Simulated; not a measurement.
# Tl2S: a single-point run

Aim: a sound single-point run of Tl2S. The structure is shown as the input types it.

A COD entry behind a cell of this session may itself be a prediction, so a difference from it is no test against experiment.

Program: an electronic-structure code. Level of theory: density functional or hybrid calculation with the settings of its input, plane waves (as first typed). These are calculated values, not measurements.

7 further runs of the same task are left out: 1 for a known fault of the program, 6 that didn't finish.

### Step 1. Starting point

Symmetry: P-3m1, No. 164, trigonal system. The conventional cell has a = 4.170 Å, b = 4.170 Å, c = 5.958 Å, α = 90.00°, β = 90.00°, γ = 120.00°. Tl (site symmetry 3m) is surrounded by 3 S at 2.91 Å. S (site symmetry -3m) has 6 Tl at 2.91 Å as nearest neighbours.

As a file:

```
CELL_PARAMETERS angstrom
4.16994 0.00000 0.00000
-2.08497 3.61127 0.00000
0.00000 0.00000 5.95818
ATOMIC_POSITIONS crystal
Tl 0.33333 0.66667 0.72472
Tl 0.66667 0.33333 0.27528
S 0.00000 0.00000 0.00000
```

### Step 2. Running it

input.yaml reads:

```yaml
crystal:
  lattice:
    - [4.1699393837, 0.0, 0.0]
    - [-2.0849696919, 3.6112734385, 0.0]
    - [0.0, 0.0, 5.9581806581]
  atoms:
    - { symbol: Tl, position: [0.3333333333, 0.6666666667, 0.7247195882] }
    - { symbol: Tl, position: [0.6666666667, 0.3333333333, 0.2752804118] }
    - { symbol: S, position: [0.0, 0.0, 0.0] }
kpoints:
  mp_grid: { grid: [6, 6, 4] }
hamiltonian:
  xc: pbe
scf:
  occupations: { method: fermi_dirac, width: 0.02 }
  n_extra_bands: 4
  max_iter: 50
output:
  forces: true
  stress: true
  eigenvalues: true
basis:
  ecutwfc: 120
```

Command:

```sh
dft run input.yaml --threads 4 --pin off --max-ram 3686MiB --backend cpu --events-out ev --progress --plain --runs-dir out
```

What happens when this is run?

This run ends as converged, with warnings (cutoff below recommended). Its log warns: «basis.ecutwfc = 120 eV is below the records' recommended 420 eV ...»

The suspect setting: basis.ecutwfc is 120. The basis cutoff is far too low: the plane waves can't represent the orbitals near the cores. The potentials' recommended cutoff is 420 eV.

To check: delete basis.ecutwfc (the default then holds).

Of two timed runs behind this (inputs of 3 atoms), the shorter took 0.27 s of wall time and the longer 0.59 s, on 4 threads (processor not recorded). Of these: PBE single point, 0.59 s. The program was a development build.
